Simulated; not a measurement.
## AlN: from supercell energies to defect levels (Fe on the Al site)

Method: DFT r2SCAN, scalar-relativistic, plane waves, PAW. (500 eV cutoff, 2×2×2 k-mesh, shifted by half a step, Gaussian smearing of 0.01 eV, collinear spin)

Host crystal, relaxed:

```cif
data_structure
_symmetry_space_group_name_H-M 'P 1'
_symmetry_Int_Tables_number 1
_cell_length_a 3.1067
_cell_length_b 3.1067
_cell_length_c 4.9786
_cell_angle_alpha 90.000
_cell_angle_beta 90.000
_cell_angle_gamma 120.000
_cell_volume 41.61
loop_
_atom_site_label
_atom_site_type_symbol
_atom_site_fract_x
_atom_site_fract_y
_atom_site_fract_z
_atom_site_occupancy
Al1 Al 0.66667 0.33333 0.49920 1
Al2 Al 0.33333 0.66667 0.99920 1
N1 N 0.66667 0.33333 0.88080 1
N2 N 0.33333 0.66667 0.38080 1
```

The Fe on the Al site was set at (0.667, 0.333, 0.499) of the host cell, in a supercell of 36 sites (375 Å³), relaxed at fixed cell in each charge q, from a start with the atoms near it displaced at random. The host's Kohn–Sham gap is 4.88 eV and its static dielectric constant 8.2 (mean). For each charge: the supercell's free energy over the neutral one with q electrons exchanged at the valence band top, F(q) − F(0) + qE_v; the image-charge term; and the term that aligns the potential far from the defect with the host's.

With moments and this functional the run may sit in a state above the lowest one.

| q | F(q) − F(0) + qE_v (eV) | image charge (eV) | alignment (eV) |
| --- | --- | --- | --- |
| 0 | 0.000 | 0.000 | 0.000 |
| -1 | 3.093 | 0.349 | -0.286 |

**Question.** Add the terms and find the levels between neighbouring charges, ε(q/q′) = [A(q′) − A(q)]/(q − q′), with and without the two corrections.

**Answer.** A(q): 0.000 eV for 0, 3.156 eV for -1.
```tsv
level	corrected (eV over E_v)	uncorrected (eV)
(0/-1)	3.16	3.09
```

As a check, a point charge in a simple cubic cell of this volume has q²αe²/(2εL) = 0.347 q² eV (e² = 14.40 eV Å, α = 2.837, L = 7.21 Å); the shape of the real cell and the anisotropy of ε can change it somewhat. The term grows as q², so it pushes donor levels down and acceptor levels up.

**Question.** Which of these charges is lowest with the Fermi level at the valence band top, at mid-gap and at the conduction band bottom?

**Answer.** The line A(q) + qE_F that lies lowest gives the charge: 0 at E_F = 0.00 eV, 0 at E_F = 2.44 eV, -1 at E_F = 4.88 eV. Charges beyond those computed could lie lower near the band edges.

**Question.** The neutral defect forms at 3.61 eV with atoms taken from and returned to the elements. What are the formation energies at those three Fermi levels, and what share of sites would hold the defect at 1200 K with E_F at mid-gap, if the host still stood at that temperature?

**Answer.** E_f = E_f(0) + A(q) + qE_F = 3.61, 3.61, 1.88 eV. In the dilute limit the share is exp(−E_f/k_BT) = exp(−3.606/0.1034) = 7.2×10⁻¹⁶, leaving out degeneracy and vibrational entropy. Both elements stand at their elemental potentials, a limit that the host or competing compounds often put out of reach. The small cell and the narrow Kohn–Sham gap leave errors of tenths of an eV or more, which change the share by orders of magnitude.

Cost: 3 runs of about 67 core-minutes in all, on AMD EPYC (Zen 3) (shared hosts).